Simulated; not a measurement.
Equilibrium volume of CdSe by functional

```cif
data_structure
_symmetry_space_group_name_H-M 'F-43m'
_symmetry_Int_Tables_number 216
_cell_length_a 6.1405
_cell_length_b 6.1405
_cell_length_c 6.1405
_cell_angle_alpha 90.000
_cell_angle_beta 90.000
_cell_angle_gamma 90.000
_cell_volume 231.54
loop_
_atom_site_label
_atom_site_type_symbol
_atom_site_symmetry_multiplicity
_atom_site_Wyckoff_symbol
_atom_site_fract_x
_atom_site_fract_y
_atom_site_fract_z
_atom_site_occupancy
Cd1 Cd 4 a 0.00000 0.00000 0.00000 1
Se1 Se 4 d 0.25000 0.25000 0.75000 1
```

The runs use the primitive cell with vectors (0.000, 3.070, 3.070), (3.070, 0.000, 3.070), (3.070, 3.070, 0.000) Å, to which the k mesh refers.

Structure from Materials Project entry mp-2691 (possibly hypothetical), not relaxed further.

All-electron LAPW, scalar-relativistic.

The runs use a Γ-centred 8×8×8 k mesh, Fermi–Dirac smearing of 0.03 eV, basis error target 1 meV/atom, no spin polarisation.

With PBE, a Birch–Murnaghan fit over five volumes gives V0 = 29.74 Å³/atom, B0 = 44.8 GPa and B0′ = 4.66. At the listed cell (28.94 Å³/atom) the functionals give these pressures:

| functional | P (GPa) |
| --- | --- |
| PBE | 1.30 |
| LDA | -3.25 |
| PBEsol | -1.39 |
| r²SCAN | -0.18 |

Task: Taking the stiffness at this cell, B = B0 + B0′P = 50.9 GPa, to hold for all functionals, estimate each one's zero-pressure volume for this shape.

Result: Murnaghan's form from the cell, V0 = V (1 − B0′P/B)^(−1/B0′), gives LDA 27.37, PBEsol 28.21, r²SCAN 28.84 Å³/atom, against 29.74 for PBE; in length, LDA -2.7 %, PBEsol -1.8 %, r²SCAN -1.0 % from PBE. Each functional's own stiffness differs, by 20 to 30 % at times, and the shifts of volume are uncertain by as much.

Task: A second LDA run at V/V(cell) = 1.04 gives -4.74 GPa. Use both LDA points to improve its estimate.

Result: The mean modulus over that step is −ΔP/Δln V = 38 GPa. A Murnaghan curve with the same B0′ through both points has B0 = 57 GPa and V0 = 27.08 Å³/atom, which replaces the first estimate of 27.37.

Timing: 14 timed runs behind this (inputs of 2 atoms) took 15 to 41 s of wall time each (median 23 s), on one thread of Arm Neoverse V1. Launch command of the longest: `dft run input.yaml --threads 1 --pin off --max-ram 3072MiB --backend cpu --events-out ev --progress --plain --runs-dir out`. The hosts were shared, and the program was a development build.
